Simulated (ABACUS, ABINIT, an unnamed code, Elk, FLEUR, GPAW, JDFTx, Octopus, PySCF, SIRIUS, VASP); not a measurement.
AgCl: 12 runs at one level of theory

```xyz
2
Lattice="0.0000 2.7350 2.7350 2.7350 0.0000 2.7350 2.7350 2.7350 0.0000" Properties=species:S:1:pos:R:3 pbc="T T T"
Ag    0.0000    0.0000    0.0000
Cl    2.7350    2.7350    2.7350
```

Alike in all runs: functional PBE; k mesh 8 × 8 × 8; occupations fermi-dirac, width 0.05 eV; no spin polarisation; no spin-orbit coupling. Pressure is positive in compression and, in plane waves, holds the error of the finite cutoff, which the unnamed code's Pulay term estimates and takes out.

```csv
program and potentials,plane-wave cutoff (eV),notes,band gap (eV),pressure (GPa)
"Octopus, pseudodojo_pbe (PseudoDojo 0.5, PBE)",-,13 valence electrons an atom on average,0.91,-
"unnamed code, all-electron LAPW, scalar-relativistic",-,-,0.91,3.93
"Elk, all-electron APW+lo, large basis",-,-,0.90,-
"JDFTx, PseudoDojo-SR-PBE-0.5-standard",1116,13 valence electrons an atom on average,0.91,3.83
"unnamed code, unnamed-code PAW (earlier soft set)",420,13 valence electrons an atom on average; Pulay term of +0.05 GPa included,0.91,3.97
"ABACUS, PseudoDojo NC SR 0.4.1 PBE standard, plane waves",1116,13 valence electrons an atom on average,0.91,3.82
"SIRIUS, all-electron FP-LAPW, apw+lo standard",-,-,0.90,-
"PySCF, DZVP-MOLOPT-SR/GTH-PBE (potentials made for PBE)",-,atomic basis; 9 valence electrons an atom on average,0.88,-
"GPAW, GPAW PAW data sets (gpaw-data 1.2.1)",600,12 valence electrons an atom on average,0.88,3.99
"ABINIT, JTH PAW PBE v2.0",680,9 valence electrons an atom on average,?,?
"VASP, PBE PAW files Ag, Cl, 520 eV",520,9 valence electrons an atom on average,0.90,3.77
"FLEUR, all-electron, FLAPW",-,-,0.91,-
```

Estimate from the other rows what the run with ABINIT, JTH PAW PBE v2.0 gave.

Band gap 0.90 eV; pressure 3.91 GPa. The other rows, which needn't bracket it: band gap 0.88 to 0.91; pressure 3.77 to 3.99.

Cost (inputs of 2 atoms): PBE single point in the unnamed code (2 runs), 1.2 to 3.1 s each on one thread. The hosts were shared, and the unnamed code was a development build.
